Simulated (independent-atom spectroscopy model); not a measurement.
Simulated survey. Each area is atoms × Dirac-Hartree-Slater cross section × dipole angular factor (unpolarised light) × TPP-2M mean free path, with flat transmission and tabulated elemental binding energies, so there are no chemical shifts. The TPP-2M gap parameter is set to 0, which shortens the paths if the solid is an insulator. Listed are full shells bound by more than 14 eV, with kinetic energy above 150 eV and area above 1 % of the strongest (a doublet is listed only if both partners pass the cuts on binding and kinetic energy, and then whole if its stronger partner passes 1 %); Auger lines and the 2s levels of N, O and F are left out, and shallow levels are bands in real solids. Conditions: photon energy 1486.7 eV, 54.7° between source and analyser; density 6.774 g/cm³.

Problem. Every element of the compound shows at least one peak. Which elements are present, and in what ratio?

```tsv
binding energy (eV)	relative intensity
17.0	3.1
19.8	1.6
37.8	1.6
42.2	7.5
74.1	3.8
109.0	43.4
206.5	17.7
223.2	8.5
291.0	6.9
532.0	41.0
574.1	34.5
583.8	17.7
696.0	16.3
883.8	100.0
902.4	67.7
1187.0	27.2
1274.0	10.0
```

In this model the signal per atom, relative to the largest, is 1.00 for the peak at 883.8, 0.345 for the peak at 574.1, 0.137 for the peak at 532.0.

Solution. CeCrO₃. Assignments: 17.0 Ce 5p3/2, 19.8 Ce 5p1/2, 37.8 Ce 5s, 42.2 Cr 3p, 74.1 Cr 3s, 109.0 Ce 4d, 206.5 Ce 4p3/2, 223.2 Ce 4p1/2, 291.0 Ce 4s, 532.0 O 1s, 574.1 Cr 2p3/2, 583.8 Cr 2p1/2, 696.0 Cr 2s, 883.8 Ce 3d5/2, 902.4 Ce 3d3/2, 1187.0 Ce 3p3/2, 1274.0 Ce 3p1/2. Intensity over signal per atom gives Ce 100.0/1.00 ≈ 100, Cr 34.5/0.345 ≈ 100, O 41.0/0.137 ≈ 300, in the ratio 1 : 1 : 3.
